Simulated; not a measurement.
The system is YS.

```xyz
4
Lattice="-1.9088 1.9088 10.6749 1.9088 -1.9088 10.6749 1.9088 1.9088 -10.6749" Properties=species:S:1:pos:R:3 pbc="T T T"
Y     0.0000    0.0000   14.8668
Y     0.0000    0.0000    6.4829
S     0.0000    0.0000   17.6571
S     0.0000    0.0000    3.6926
```

The cell comes from a database or a generator and needn't be the stable form of this composition.

* Program: an electronic-structure code
* Task: single point
* Functional: PBE
* Potentials or basis: built-in PAW
* Cutoff: 420 eV (not typed: the program's choice for these potentials)
* k mesh: 10 × 10 × 10
* Occupations: fermi-dirac, width 0.05 eV
* Spin: no spin polarisation

On this cell: pressure -0.3 GPa; largest force 0.044 eV/Å; band gap on the k mesh none (metal or under the smearing width).

The same run follows on a disturbed copy (atoms moved at random, drawn with an rms of 0.05 Å):

```
Y S
1.0
    -1.90875    1.90875   10.67486
     1.90875   -1.90875   10.67486
     1.90875    1.90875  -10.67486
Y S
2 2
Direct
  0.70450 0.69298 0.00462
  0.29911 0.30952 0.00426
  0.81514 0.83059 0.99118
  0.15783 0.17637 0.98676
```

Problem. What does the disturbed cell give?

Solution. The energy (extrapolated to zero smearing) moves by +10.7 meV/atom; pressure 0.0 GPa; largest force 0.695 eV/Å; band gap on the k mesh none (metal or under the smearing width).

Forces on the atoms (eV/Å):
```
Y    0.203 -0.665 -0.009
Y   -0.137 -0.217  0.328
S    0.064  0.283 -0.130
S   -0.130  0.598 -0.188
```

Stress tensor (GPa, compression positive):
```
-0.14 -0.07 -0.07
-0.07 -0.22  0.01
-0.07  0.01  0.48
```

Of two timed runs behind this (PBE single point; inputs of 4 atoms), the shorter needed 21 s of wall time and the longer 2.3 min, on 2 threads of Intel Xeon at 2.5 GHz (Skylake/Cascade Lake). Launch command: `dft run input.yaml --threads 2 --pin off --max-ram 5120MiB --backend cpu --events-out ev --progress --plain --runs-dir out`. The hosts were shared, and the program was a development build.
